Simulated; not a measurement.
**EuRhGe3 (EuGe3Rh-type): equation of state**

One table from this session's results is given with a row withheld; the runs are named, their logs left out.

Computed with an electronic-structure code (DFT PBE+U (U_eff = 6 eV on Eu 4f), scalar-relativistic, plane waves, PAW, unless a step's input says otherwise).

3 further runs of the same task are left out: 1 for a known fault of the program, 2 that didn't finish. Runs told in other sessions of the task aren't counted.

## The structure to begin with

Symmetry: I4mm, No. 107, tetragonal system. Conventional cell: a = 4.463 Å, b = 4.463 Å, c = 10.196 Å, α = 90.00°, β = 90.00°, γ = 90.00°. Around Eu (site symmetry 4mm) lie 12 Ge at 3.28 to 3.42 Å and 5 Rh at 3.51 to 3.56 Å. Around Ge (site symmetry 2mm) lie 2 Rh at 2.47 Å and 2 Ge at 2.76 Å. Ge (site symmetry 4mm) is surrounded by 1 Rh at 2.42 Å and 4 Ge at 2.76 Å. Rh (site symmetry 4mm) is surrounded by 5 Ge at 2.42 to 2.47 Å.

Structure file:

```xyz
5
Lattice="-2.2316 2.2316 5.0980 2.2316 -2.2316 5.0980 2.2316 2.2316 -5.0980" Properties=species:S:1:pos:R:3 pbc="T T T"
Eu    0.0000    0.0000   -0.0019
Ge    2.2316    0.0000    2.4999
Ge    0.0000    2.2316    2.4999
Ge    0.0000    0.0000    5.9800
Rh    0.0000    0.0000    3.5594
```

This cell comes from an earlier session at PBE+U (U_eff = 6 eV on Eu 4f): 20.311 Å³/atom at 0.00 GPa, on a 8×8×8 mesh.

Volume factors to run: 0.980, 1.020, 0.960, 1.040, 1.070, 1.100, 0.945.

The first run:

Contents of input.yaml:

```yaml
crystal:
  lattice:
    - [-2.2166446307, 2.2166446307, 5.0637936457]
    - [2.2166446307, -2.2166446307, 5.0637936457]
    - [2.2166446307, 2.2166446307, -5.0637936457]
  atoms:
    - { symbol: Eu, position: [-0.0001826711, -0.0001826711, 0.0], spin: 7.6 }
    - { symbol: Ge, position: [0.2451886859, 0.7451886859, 0.5] }
    - { symbol: Ge, position: [0.7451886859, 0.2451886859, 0.5] }
    - { symbol: Ge, position: [0.5865055308, 0.5865055308, 0.0] }
    - { symbol: Rh, position: [0.3490997785, 0.3490997785, 0.0] }
basis:
  ecutwfc: 420
  ecutrho_ratio: 4
kpoints:
  mp_grid: { grid: [8, 8, 8] }
hamiltonian:
  xc: pbe
  hubbard:
    sites:
      - { species: Eu, l: f, u_eff: 6.0, starting_ns: start.occupation_matrices }
    ns_hold: { iters: 6 }
scf:
  occupations: { method: gaussian, width: 0.05 }
  lower_state_search: "off"
output:
  forces: true
  stress: true
  eigenvalues: true
  populations: true
magnetization:
  spin_polarized: true
relax:
  f_tol: 0.01
  max_steps: 40
  cell: { stress_tol: 0.1, fix: [volume] }
```

The open shells start from the occupation matrices of the run at the neighbouring geometry (file start.occupation_matrices).

Started as:

```bash
> dft run input.yaml --threads 4 --pin off --max-ram 7168MiB --backend cpu --events-out ev --progress --plain --runs-dir out
```

Steps of the session up to this table: Volume × 0.980; Volume × 1.020; At 0.960 of the relaxed volume; At 1.040 of the relaxed volume; At 1.070 of the relaxed volume; At 1.100 of the relaxed volume; Volume × 0.945.

One table of the session follows, with a row left open; its other results are not shown here.

It belongs to the step «The fit». 

| volume (Å³/atom) | energy (meV/atom) | pressure (GPa) | moment of atom 1 (μB) |
| --- | --- | --- | --- |
| 19.194 | 17.39 | 5.28 | 6.89 |
| 19.499 | 8.93 | 3.66 | 6.89 |
| 19.905 | 2.16 | 1.74 | 6.90 |
| 20.311 | 0.00 | 0.00 | 6.91 |
| 20.717 | 1.98 | -1.55 | 6.91 |
| 21.123 | ? | ? | ? |
| 21.733 | 22.39 | -4.73 | 6.93 |
| 22.342 | 43.36 | -6.24 | 6.94 |

Estimate the missing values for volume (Å³/atom) = 21.123.

Worked estimate for «energy (meV/atom)». A straight line through the neighbours (20.717, 1.98) and (21.733, 22.39) gives 1.98 + (22.39 − 1.98) × (21.123 − 20.717) / (21.733 − 20.717) = 10.14; a parabola fitted to 4 rows on both sides gives 7.88.

The run gave: energy (meV/atom): 7.69; pressure (GPa): -2.94; moment of atom 1 (μB): 6.92. In «energy (meV/atom)» the line misses by +2.45 and the parabola by +0.19.

To keep in mind: Warnings in the runs' records: filled band counts differ across k points, stability check not made.

Run times: 8 of the runs behind this (inputs of 5 atoms) needed 88 s to 2 min of wall time each (median 1.7 min), on 4 threads of Arm Neoverse V2. The hosts were shared with other jobs. The program was a development build.
